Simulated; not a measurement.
HBr:

```
Br H
1.0
     3.06000   -2.72000    0.00000
     3.06000    2.72000    0.00000
     0.00000    0.00000    5.61400
Br H
2 2
Direct
  0.75000 0.25000 0.50000
  0.25000 0.75000 0.00000
  0.92500 0.07500 0.32100
  0.07500 0.92500 0.82100
```

```yaml
Program: an electronic-structure code
Task: single point
Functional: PBE
Potentials_or_basis: built-in PAW
Cutoff: "420 eV (not typed: the program's choice for these potentials)"
k_mesh: 7 × 7 × 5
Occupations: fermi-dirac, width 0.05 eV
Spin: no spin polarisation
```

On this cell: pressure 3.5 GPa; largest force 1.691 eV/Å; band gap on the k mesh 4.77 eV, direct.

The same run follows on a disturbed copy (atoms moved at random, drawn with an rms of 0.05 Å):

```
Br H
1.0
     3.06000   -2.72000    0.00000
     3.06000    2.72000    0.00000
     0.00000    0.00000    5.61400
Br H
2 2
Direct
  0.75700 0.25929 0.50010
  0.23359 0.75683 0.01194
  0.93661 0.07145 0.32382
  0.08120 0.92840 0.81736
```

What changes?

The energy moves by -13.2 meV/atom; pressure 2.7 GPa; largest force 1.177 eV/Å; band gap on the k mesh 4.70 eV, direct.

Forces in eV/Å, atoms in the order of the input:
```
Br   0.009  0.793  0.869
Br  -0.025 -0.793  0.809
H   -0.024 -0.780 -0.840
H    0.040  0.781 -0.838
```

Stress tensor (GPa, compression positive):
```
 1.06  0.11 -0.05
 0.11  3.30  0.16
-0.05  0.16  3.69
```

Caveats: odd divisions of the mesh miss points on the zone boundary, where band edges often lie, so the gap on the mesh can be too wide; forces of over 1 eV/Å show positions far from the minimum, so gaps and moduli don't describe the material at rest (some runs).

A k mesh can miss the band edges.

Of two timed runs behind this (PBE single point; inputs of 4 atoms), the shorter took 4.8 s of wall time and the longer 7.5 s, on 2 threads of Arm Neoverse V1. Launch command: `dft run input.yaml --threads 2 --pin off --max-ram 5120MiB --backend cpu --events-out ev --progress --plain --runs-dir out`. The hosts were shared with other jobs. The program was a development build.
